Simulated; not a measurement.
## MoPd (P-6m2)

These are results of DFT r2SCAN, scalar-relativistic, plane waves, PAW, not measurements.

Plane waves to 500 eV, a k mesh through Γ of 18×18×10 on the computed 2-atom cell and Gaussian smearing (0.10 eV); no spin polarisation.

The structure is relaxed at this level of theory with its symmetry kept. Whether it is the stable form of this composition wasn't checked.

Space group P-6m2 (No. 187). a = 2.759 Å, b = 2.759 Å, c = 4.556 Å, α = 90.00°, β = 90.00°, γ = 120.00°
```
atom site symmetry x y z
  Mo    1f      -6m2  0.6667  0.3333  0.5000
  Pd    1c      -6m2  0.3333  0.6667  0.0000
```

| Item | Value |
| --- | --- |
| Space group | P-6m2 (No. 187) |
| Volume per atom | 15.02 Å³ |
| Formation energy from the elements' standard states (uncorrected) | +0.084 eV/atom |
| Generalised Kohn–Sham band gap | none (metal) |
| Density of states at the Fermi level | 1.53 states/eV per cell |
| Löwdin character within 0.5 eV of the Fermi level | Mo 4d 64 %, Pd 4d 22 %, Mo 5s 8 %, unprojected 6 % |
| Bulk modulus | 242 GPa |
| Its pressure derivative | 4.7 |
| Bader charges (e) | Mo (1 in the cell) 0.46, Pd (1 in the cell) -0.46 |

Timing: 7 of the runs behind this took 8.1 s to 1.7 min of wall time each (median 70 s), on one thread of Arm Neoverse V1 (where recorded). For example: r2SCAN fixed-volume relaxation (4 runs), 64 to 94 s each; r2SCAN single point, 1.7 min. Each time covers all that its run computed. Some hosts were shared, so the times are rough. The program was a development build.
